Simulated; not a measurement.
Computed with an electronic-structure code, not measured. Plane-wave DFT: an element X is put into a periodic supercell of the crystal below and the atoms relax. X is one of the candidates, and is told by the neutral defect's formation energy over the elements (uncorrected), its moments where the run had spin, and its relaxed neighbours, eight at most.

```
cell
1.0
     5.1282    0.0000   -0.0074
     0.0000    5.2113    0.0000
    -0.8770    0.0000    5.2223
Zr O
4 8
Direct
  0.7228 0.9568 0.7906
  0.7228 0.5432 0.2906
  0.2772 0.4568 0.7094
  0.2772 0.0432 0.2094
  0.0700 0.1634 0.8413
  0.0700 0.3366 0.3413
  0.5514 0.2577 0.0203
  0.4486 0.7577 0.4797
  0.5514 0.2423 0.5203
  0.4486 0.7423 0.9797
  0.9300 0.6634 0.6587
  0.9300 0.8366 0.1587
```

| quantity | value |
| --- | --- |
| host atoms in supercell | 24 |
| functional | PBEsol |
| wave cutoff | 420 eV |
| k mesh | 2, 2, 2 |
| k shift | 0.5, 0.5, 0.5 mesh steps |
| gaussian smearing | 0.02 eV |
| start displacement | 0 angstrom |
| electrons started on | no chosen atoms |
| candidate elements | N, F, S, Ca, Se, In |
| found formation energy | 6.292 eV |
| found largest move from host sites | 0.963 angstrom |

```
supercell vector  supercell times a (host cell vectors)  supercell times b (host cell vectors)  supercell times c (host cell vectors)
               A                                      1                                      0                                      1
               B                                     -1                                      1                                      0
               C                                     -1                                     -1                                      0
```

```
change element  change kind  change place a (host cell vectors)  change place b (host cell vectors)  change place c (host cell vectors)
             X         on O                               -0.93                              0.1634                              0.8412
```

```csv
found neighbour element,found neighbour distance (angstrom)
Zr,2.443
Zr,2.471
O,2.645
Zr,2.695
O,2.782
Zr,2.802
O,2.815
O,2.824
```

Question: Which element is X?

Answer: Se.

Caveats: the supercell is small.

Run times: 5 timed runs behind this needed 1.5 s to 1.8 min of wall time each (median 24 s), on 8 threads of Arm Neoverse V1. Among them: PBEsol single point (24 atoms), 1.5 s; PBEsol cell relaxation (12 atoms), 24 s; PBEsol relaxation (24 atoms), 38 s; PBEsol phonon run, 1.8 min. Launch command: `dft run input.yaml --threads 8 --pin off --max-ram 16384MiB --backend cpu --events-out ev --progress --plain --runs-dir out`. This isn't a like-for-like benchmark. The machines were shared, so the times are rough. The program was a development build.
